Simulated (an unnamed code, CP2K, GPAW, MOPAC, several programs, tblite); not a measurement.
# What each method gives for BaCd₂P₂ (P-3m1)

BaCd₂P₂ (P-3m1) from a database structure, relaxed with r2SCAN in the unnamed code, was computed with several methods. It is trigonal, P-3m1 (No. 164); a = 4.424 Å, c = 7.597 Å in the conventional setting, 25.76 Å³ an atom. Ba has 6 P at 3.26 Å; Cd has 4 P at 2.67–2.76 Å; P has 4 Cd at 2.67–2.76 Å and 3 Ba at 3.26 Å. Spin-unpolarised throughout; all numbers are computed.

```
Ba Cd P
1.0
     4.42422    0.00000    0.00000
    -2.21211    3.83148    0.00000
     0.00000    0.00000    7.59715
Ba Cd P
1 2 2
Direct
  0.00000 0.00000 0.00000
  0.66667 0.33333 0.36947
  0.33333 0.66667 0.63053
  0.66667 0.33333 0.73254
  0.33333 0.66667 0.26746
```

Gaps and times are for a single point on this cell; volume and bulk modulus come from each method's own relaxation or energy curve at fixed shape, which is too stiff where a cell has free coordinates or axes. Times are rough, from shared hosts (Arm Neoverse V2), and each method has its own mesh and cell size. A double dagger marks a value from a curve with shape and coordinates held. PM7 (MOPAC) and PM6 (MOPAC): levels, charges or heat of formation failed a check of plausibility, so no values are given. PM6 (MOPAC), PM7 (MOPAC), GFN2-xTB (tblite) treat a cluster of cells at its zone centre, which samples few k points: where these miss a band edge, the gap comes out too large for that reason alone. Gaps from k meshes are read at a limited set of points (mesh, symmetry points, PBE's band edges), so each method's own least gap may be somewhat smaller. xTB and the PM methods were fitted mostly to molecules, and can miss a solid's gap by electronvolts. Minimal bases can be far off for gaps. GLLB-SC's gap includes the derivative discontinuity. d marks a direct gap, i an indirect one (no mark: not told apart), a dash a value that wasn't computed or didn't pass its checks.

```json
{"method": "light PBE (260 eV, its own mesh)", "kind": "light plane-wave", "gap (eV)": "0.81 i", "own volume (Å³/atom)": "–", "bulk modulus (GPa)": "–", "atoms computed": "5", "processor time": "2.2 s"}
{"method": "PM7 (MOPAC)", "kind": "semi-empirical", "gap (eV)": "–", "own volume (Å³/atom)": "–", "bulk modulus (GPa)": "–", "atoms computed": "90"}
{"method": "PBE", "kind": "semilocal", "gap (eV)": "0.77 i", "own volume (Å³/atom)": "26.02", "bulk modulus (GPa)": "53‡", "atoms computed": "5", "processor time": "7.3 s"}
{"method": "GFN2-xTB (tblite)", "kind": "tight binding", "gap (eV)": "0.35", "own volume (Å³/atom)": "–", "bulk modulus (GPa)": "–", "atoms computed": "90"}
{"method": "PBE/SZV (CP2K)", "kind": "small basis", "gap (eV)": "0.51 d", "own volume (Å³/atom)": "–", "bulk modulus (GPa)": "–", "atoms computed": "5"}
{"method": "r2SCAN", "kind": "semilocal", "gap (eV)": "1.12 i", "own volume (Å³/atom)": "25.76", "bulk modulus (GPa)": "58‡", "atoms computed": "5", "processor time": "15 s"}
{"method": "PBE/DZVP (CP2K)", "kind": "small basis", "gap (eV)": "0.72 i", "own volume (Å³/atom)": "26.56‡", "bulk modulus (GPa)": "52‡", "atoms computed": "5"}
{"method": "GLLB-SC (GPAW)", "kind": "model potential", "gap (eV)": "1.38", "own volume (Å³/atom)": "–", "bulk modulus (GPa)": "–", "atoms computed": "5"}
{"method": "PM6 (MOPAC)", "kind": "semi-empirical", "gap (eV)": "–", "own volume (Å³/atom)": "–", "bulk modulus (GPa)": "–", "atoms computed": "90"}
```

Against r2SCAN (1.12 eV) the nearest gap at the points sampled is that of GLLB-SC (GPAW) (+0.26 eV) and the farthest that of GFN2-xTB (tblite) (-0.77 eV). r2SCAN is only a yardstick of convenience: semilocal gaps usually lie below measured ones, which GLLB-SC and hybrids aim to mend.

Volumes against r2SCAN's: PBE +1.0 %.

Runs without a result: GFN1-xTB (tblite) (single point).

The runs are scalar-relativistic, without spin-orbit coupling.
